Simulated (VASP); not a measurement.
# TiSi (Cmmm) in VASP: a series of runs

The runs below take TiSi through single point, with PBE.

Program: VASP 6.6.1. These are calculated values, not measurements. Logs are shortened: lines on timing, memory, paths and dates and some standing lists are left out, and cuts for length are marked.

### 1 The structure

It takes space group Cmmm (No. 65, orthorhombic). Conventional cell: a = 3.632 Å, b = 4.235 Å, c = 3.804 Å, α = 90.00°, β = 90.00°, γ = 90.00°. Ti (site symmetry mmm) is surrounded by 8 Si at 2.63 to 2.85 Å and 4 Ti at 2.79 Å. Si (site symmetry mmm) is surrounded by 8 Ti at 2.63 to 2.85 Å and 4 Si at 2.79 Å.

The cell comes from a database or a generator and needn't be the stable form of this composition.

### 2 Single point, PBE

Contents of INCAR:

```
ADDGRID = F ; ALGO = Normal
EDIFF = 1E-6 ; ENCUT = 520
GGA = PE ; ISIF = 2
ISMEAR = -1 ; LASPH = T
LCHARG = F ; LREAL = F
LWAVE = F ; NELM = 100
PREC = Accurate ; SIGMA = 0.15
```

Contents of KPOINTS:

```
k-points
0
Gamma
  10 10 8
```

Contents of POSCAR:

```
TiSi
1.0
    1.8161780000     -2.1176240000      0.0000000000
    1.8161780000      2.1176240000      0.0000000000
    0.0000000000      0.0000000000      3.8039340000
Ti Si
1 1
Direct
    0.4834930000      0.4984350000      0.0139910000
   -0.0019200000      0.0131110000      0.5008130000
```

Potentials or basis: VASP PAW PBE potentials, release 64 (Ti_sv, Si).

On the command line:

```bash
$ cat potpaw_PBE.64/Ti_sv/POTCAR potpaw_PBE.64/Si/POTCAR > POTCAR
$ mpirun -np 1 vasp_std > vasp.out
```

OUTCAR:

```text
EDIFF = 1E-6
   ENCUT = 520
   GGA = PE
   ISIF = 2
   ISMEAR = -1
   LASPH = T
   LREAL = F
   NELM = 100
   PREC = Accurate

 Found    404 irreducible k-points:

 Following reciprocal coordinates:
            Coordinates               Weight
  0.000000  0.000000  0.000000      1.000000
  0.100000 -0.000000  0.000000      2.000000
 -0.000000  0.100000  0.000000      2.000000
  0.200000 -0.000000  0.000000      2.000000
 -0.000000  0.200000  0.000000      2.000000
  0.300000 -0.000000  0.000000      2.000000
   k-points           NKPTS =    404   k-points in BZ     NKDIM =    404   number of bands    NBANDS=     12
   number of dos      NEDOS =    301   number of ions     NIONS =      2
   total plane-waves  NPLWV =  16128
   dimension x,y,z NGX =    24 NGY =   24 NGZ =   28
   dimension x,y,z NGXF=    48 NGYF=   48 NGZF=   56
   ions per type =               1   1
   NGX,Y,Z   is equivalent  to a cutoff of  14.30, 14.30, 12.24 a.u.
   NGXF,Y,Z  is equivalent  to a cutoff of  28.60, 28.60, 24.47 a.u.
 SYSTEM =  unknown system
   PREC   = accura    normal or accurate (medium, high low for compatibility)
   ISTART =      0    job   : 0-new  1-cont  2-samecut
   ICHARG =      2    charge: 1-file 2-atom 10-const
   ISPIN  =      1    spin polarized calculation?
   LNONCOLLINEAR =      F non collinear calculations
   LSORBIT =      F    spin-orbit coupling
   LASPH  =      T    aspherical Exc in radial PAW
   ENCUT  =  520.0 eV  38.22 Ry    6.18 a.u.   5.19  5.19  7.07*2*pi/ulx,y,z
   NELM   =    100;   NELMIN=  2; NELMDL= -5     # of ELM steps
   EDIFF  = 0.1E-05   stopping-criterion for ELM
   LREAL  =      F    real-space projection
[... 7 lines left out ...]
   TEBEG  =    0.0;   TEEND  =   0.0 temperature during run
   PSTRESS=    0.0 pullay stress
   NELECT =      16.0000    total number of electrons
   NUPDOWN=      -1.0000    fix difference up-down
   EMIN   =  10.00;   EMAX   =-10.00  energy-range for DOS
   EFERMI =   0.00;   METHOD = LEGACY
   ISMEAR =    -1;   SIGMA  =   0.15  broadening in eV -4-tet -1-fermi 0-gaus
   EFERMI_NEDOS =   21; number of points for ismear=-14 and -15
   IALGO  =     38    algorithm
   IMIX   =      4    mixing-type and parameters
     AMIX     =   0.40;   BMIX     =  1.00
     AMIX_MAG =   1.60;   BMIX_MAG =  1.00
  volume/ion in A,a.u.               =      14.63        98.73
  Fermi-wavevector in a.u.,A,eV,Ry     =   1.338725  2.529824 24.384157  1.792185
  Thomas-Fermi vector in A             =   2.467173
   LORBIT       =      0    0 simple, 1 ext, 2 COOP (PROOUT), +10 PAW based schemes
   GGA     = PE    functional components
[... 5 lines left out ...]
 non-spin polarized calculation
  energy-cutoff  :      520.00
  volume of cell :       29.26
 maximum number of plane-waves:       814
 NGX is ok and might be reduce to    24
   NGX = 11   NGY = 11   NGZ = 15

 number of electron      16.0000002 magnetization

 Free energy of the ion-electron system (eV)
  ---------------------------------------------------
  ext. energy  EPLUGINS =         0.00000000
  ---------------------------------------------------
  free energy    TOTEN  =       -14.34635490 eV

  energy without entropy =      -14.25417899  energy(sigma->0) =      -14.30026695

 E-fermi :  10.1189     XC(G=0): -11.7294

 val. band max:       10.1115893011   @ k =   0.1000   0.1000   0.3750
 cond. band min:      10.1296969449   @ k =  -0.1000   0.1000   0.5000
 fundamental gap:      0.0181076438
 Fermi energy:        10.1188958975

 k-point     1 :       0.0000    0.0000    0.0000
  band No.  band energies     occupation
      1     -46.5799      2.00000
      2     -22.9854      2.00000
      3     -22.5787      2.00000
      4     -22.4704      2.00000
      5      -1.6016      2.00000
      6       7.6923      2.00000
      7       8.4793      1.99996
      8       8.9889      1.99893
      9      11.7768      0.00003
     10      12.4582      0.00000
     11      13.0277      0.00000
     12      15.2928      0.00000

 k-point     2 :       0.1000   -0.0000    0.0000
  band No.  band energies     occupation
      1     -46.5733      2.00000
      2     -22.9787      2.00000
      3     -22.6093      2.00000
      4     -22.4905      2.00000
      5      -1.4011      2.00000
      6       7.8360      2.00000
      7       8.3539      1.99998
      8       8.9764      1.99902
      9      11.9527      0.00001
     10      12.4986      0.00000
     11      12.7975      0.00000
     12      14.1891      0.00000

 k-point     3 :      -0.0000    0.1000    0.0000
  band No.  band energies     occupation
      1     -46.5733      2.00000
      2     -22.9787      2.00000
      3     -22.6093      2.00000
      4     -22.4905      2.00000
      5      -1.4011      2.00000
      6       7.8360      2.00000
      7       8.3539      1.99998
      8       8.9764      1.99902
      9      11.9527      0.00001
     10      12.4986      0.00000
     11      12.7975      0.00000
     12      14.1891      0.00000

 k-point     4 :       0.2000   -0.0000    0.0000
  band No.  band energies     occupation
      1     -46.5560      2.00000
      2     -22.9610      2.00000
      3     -22.7290      2.00000
      4     -22.5020      2.00000
      5      -0.8098      2.00000
      6       7.9226      2.00000
      7       8.1944      1.99999
      8       8.6999      1.99984
      9      12.2347      0.00000
     10      12.3847      0.00000
     11      12.6189      0.00000
     12      12.9031      0.00000

 k-point     5 :      -0.0000    0.2000    0.0000
  band No.  band energies     occupation
      1     -46.5560      2.00000
      2     -22.9610      2.00000
      3     -22.7290      2.00000
      4     -22.5020      2.00000
      5      -0.8098      2.00000
      6       7.9226      2.00000
      7       8.1944      1.99999
      8       8.6999      1.99984
      9      12.2347      0.00000
     10      12.3847      0.00000
     11      12.6189      0.00000
     12      12.9031      0.00000

 k-point     6 :       0.3000   -0.0000    0.0000
  band No.  band energies     occupation
      1     -46.5345      2.00000
      2     -22.9390      2.00000
      3     -22.8934      2.00000
      4     -22.4963      2.00000
      5       0.1433      2.00000
      6       6.9489      2.00000
      7       7.6471      2.00000
      8       8.8911      1.99944
      9      11.9550      0.00001
     10      12.3630      0.00000
     11      12.6974      0.00000
     12      13.6252      0.00000

 [... further k-points ...]
[... 5 lines left out ...]
  --------------------------------------------------------------------------------------
  -------------------------------------------------------------------------------------
  Total        0.0885321      0.0065028      0.1487351     -0.0000553     -0.0001272     -0.0765329
  in kB        4.8477578      0.3560741      8.1442998     -0.0030289     -0.0069626     -4.1907202
  external PRESSURE =       4.4493772 kB  Pullay stress =       0.0000000 kB

 VOLUME and BASIS-vectors are now :
 -----------------------------------------------------------------------------
  energy-cutoff  :      520.00
  volume of cell :       29.26
      direct lattice vectors                 reciprocal lattice vectors
     1.816178000 -2.117624000  0.000000000     0.275303412 -0.236113682  0.000000000
     1.816178000  2.117624000  0.000000000     0.275303412  0.236113682  0.000000000
     0.000000000  0.000000000  3.803934000     0.000000000  0.000000000  0.262885739

 POSITION                                       TOTAL-FORCE (eV/Angst)
 -----------------------------------------------------------------------------------
      1.78336      0.03164      0.05322         0.332440      0.000214     -0.419192
      1.83650     -2.08579      1.90506        -0.332440     -0.000214      0.419192
 -----------------------------------------------------------------------------------
    total drift:                               -0.000028      0.000053      0.000292

  FREE ENERGIE OF THE ION-ELECTRON SYSTEM (eV)
  ---------------------------------------------------
  free  energy   TOTEN  =       -14.3463549008 eV

  energy  without entropy=      -14.2541789905  energy(sigma->0) =      -14.30026695
```

Wall time 40 s (1 thread of Intel Xeon 6975P-C (Granite Rapids), shared host); peak memory 0.27 GiB.

The run converged, but some of its settings lie outside the range that counts as converged, so its numbers aren't taken as properties of the crystal.

Results:

| Quantity | Value |
| --- | --- |
| Free energy | -14.3464 eV |
| Pressure | 0.4 GPa |
| Largest force | 0.535 eV/Å |
| Band gap on the k mesh | none (metal or under the smearing width) |

### 3 Single point, PBE

INCAR: that of step 2 with these lines changed.

```diff
@@ -1,3 +1,3 @@
 ADDGRID = F ; ALGO = Normal
-EDIFF = 1E-6 ; ENCUT = 520
+EDIFF = 1E-6 ; ENCUT = 400
 GGA = PE ; ISIF = 2
```

Contents of KPOINTS:

```
k-points
0
Gamma
  12 12 9
```

Contents of POSCAR:

```
TiSi
1.0
    1.8161780000     -2.1176240000      0.0000000000
    1.8161780000      2.1176240000      0.0000000000
    0.0000000000      0.0000000000      3.8039340000
Ti Si
1 1
Direct
    0.5000000000      0.5000000000      0.0000000000
    0.0000000000      0.0000000000      0.5000000000
```

Potentials or basis: VASP PAW PBE potentials, release 64 (Ti_sv, Si).

On the command line:

```bash
$ cat potpaw_PBE.64/Ti_sv/POTCAR potpaw_PBE.64/Si/POTCAR > POTCAR
$ mpirun -np 1 vasp_std > vasp.out
```

It took 18 s on 1 thread of Intel Xeon 6975P-C (Granite Rapids), shared host; peak memory 0.17 GiB.

The run converged, but some of its settings lie outside the range that counts as converged, so its numbers aren't taken as properties of the crystal.

Results:

| Quantity | Value |
| --- | --- |
| Free energy | -14.3588 eV |
| Pressure | -0.2 GPa |
| Band gap on the k mesh | none (metal or under the smearing width) |

### 4 Single point, PBE

INCAR is that of step 3.

KPOINTS is that of step 3.

Contents of POSCAR:

```
TiSi
1.0
    1.8161780000     -2.1176240000      0.0000000000
    1.8161780000      2.1176240000      0.0000000000
    0.0000000000      0.0000000000      3.8039340000
Ti Si
1 1
Direct
    0.4834930000      0.4984350000      0.0139910000
   -0.0019200000      0.0131110000      0.5008130000
```

On the command line:

```bash
$ cat potpaw_PBE.64/Ti_sv/POTCAR potpaw_PBE.64/Si/POTCAR > POTCAR
$ mpirun -np 1 vasp_std > vasp.out
```

Wall time 50 s (1 thread of Intel Xeon 6975P-C (Granite Rapids), shared host); peak memory 0.27 GiB.

The run converged, but some of its settings lie outside the range that counts as converged, so its numbers aren't taken as properties of the crystal.

Results:

```
Free energy            : -14.3397 eV
Pressure               : 0.1 GPa
Largest force          : 0.531 eV/Å
Band gap on the k mesh : none (metal or under the smearing width)
```

### 5 Single point, PBE

INCAR: that of step 4 with these lines changed.

```diff
@@ -1,3 +1,3 @@
 ADDGRID = F ; ALGO = Normal
-EDIFF = 1E-6 ; ENCUT = 400
+EDIFF = 1E-6 ; ENCUT = 280
 GGA = PE ; ISIF = 2
```

Contents of KPOINTS:

```
k-points
0
Gamma
  15 15 11
```

Contents of POSCAR:

```
TiSi
1.0
    1.8161780000     -2.1176240000      0.0000000000
    1.8161780000      2.1176240000      0.0000000000
    0.0000000000      0.0000000000      3.8039340000
Ti Si
1 1
Direct
    0.5000000000      0.5000000000      0.0000000000
    0.0000000000      0.0000000000      0.5000000000
```

On the command line:

```bash
$ cat potpaw_PBE.64/Ti_sv/POTCAR potpaw_PBE.64/Si/POTCAR > POTCAR
$ mpirun -np 1 vasp_std > vasp.out
```

It took 15 s on 1 thread of Intel Xeon 6975P-C (Granite Rapids), shared host; peak memory 0.16 GiB.

These settings aren't checked as converged: the numbers below hold their error.

What came out:

* Free energy: -14.3413 eV
* Band gap on the k mesh: none (metal or under the smearing width)

Caveat: the cutoff is under 1.25 times the usual one of these potentials, so pressure, stress and relaxed cells hold a basis-set (Pulay) error.

### 6 Single point, PBE

INCAR is that of step 5.

KPOINTS is that of step 5.

Contents of POSCAR:

```
TiSi
1.0
    1.8161780000     -2.1176240000      0.0000000000
    1.8161780000      2.1176240000      0.0000000000
    0.0000000000      0.0000000000      3.8039340000
Ti Si
1 1
Direct
    0.4834930000      0.4984350000      0.0139910000
   -0.0019200000      0.0131110000      0.5008130000
```

Potentials or basis: VASP PAW PBE potentials, release 64 (Ti_sv, Si).

On the command line:

```bash
$ cat potpaw_PBE.64/Ti_sv/POTCAR potpaw_PBE.64/Si/POTCAR > POTCAR
$ mpirun -np 1 vasp_std > vasp.out
```

Run time: 44 s. Hardware: 1 thread of Intel Xeon 6975P-C (Granite Rapids), shared host; peak memory 0.29 GiB.

These settings aren't checked as converged: the numbers below hold their error.

What came out:

| Property | Result |
| --- | --- |
| Free energy | -14.3220 eV |
| Largest force | 0.536 eV/Å |
| Band gap on the k mesh | none (metal or under the smearing width) |

Caveat: the cutoff is under 1.25 times the usual one of these potentials, so pressure, stress and relaxed cells hold a basis-set (Pulay) error.
